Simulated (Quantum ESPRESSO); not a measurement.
MgSe:

```xyz
2
Lattice="0.0000 2.9689 2.9689 2.9689 0.0000 2.9689 2.9689 2.9689 0.0000" Properties=species:S:1:pos:R:3 pbc="T T T"
Se    4.4534    4.4534    4.4534
Mg    0.0000    0.0000    0.0000
```

The cell comes from a database or a generator and needn't be the stable form of this composition.

```yaml
Program: Quantum ESPRESSO 7.5
Task: relaxation of cell and atoms
Functional: PBEsol
Dispersion: D3
Potentials_or_basis: PseudoDojo 0.4.1 SR PBE standard
Cutoff: 1170 eV
Density_cutoff: 4680 eV
k_mesh: 8 × 8 × 8
Occupations: fermi-dirac, width 0.05 eV
Spin: no spin polarisation
```

At the start: pressure -1.3 GPa; volume 26.17 Å³/atom.

Problem. Where does the relaxation end?

Solution. Over 3 steps the energy falls by 3.0 meV/atom and the volume is 25.44 Å³/atom (-2.8 %); space group F-43m (No. 216, to 0.05 Å).

The path:
| step | energy change (eV) | largest force (eV/Å) | pressure (GPa) | volume (Å³) |
| --- | --- | --- | --- | --- |
| 1 | 0.0000 | 0.0000 | -1.34 | 52.34 |
| 2 | -0.0019 | 0.0000 | -1.12 | 52.09 |
| 3 | -0.0059 | 0.0000 | 0.04 | 50.89 |

Final structure:
```xyz
2
Lattice="4.1595 0.0000 0.0000 2.0797 3.6022 0.0000 2.0797 1.2007 3.3962" Properties=species:S:1:pos:R:3 pbc="T T T"
Se    6.2392    3.6022    2.5471
Mg    0.0000    0.0000    0.0000
```

Caveat: the potentials were made for another functional, which shifts forces and pressure.

Run time: the PBEsol+D3 cell relaxation behind this (2 atoms in its input) took 4.9 min (wall time) on 2 MPI ranks of AMD EPYC (Zen 3). The host was shared with other jobs, which can slow a run.
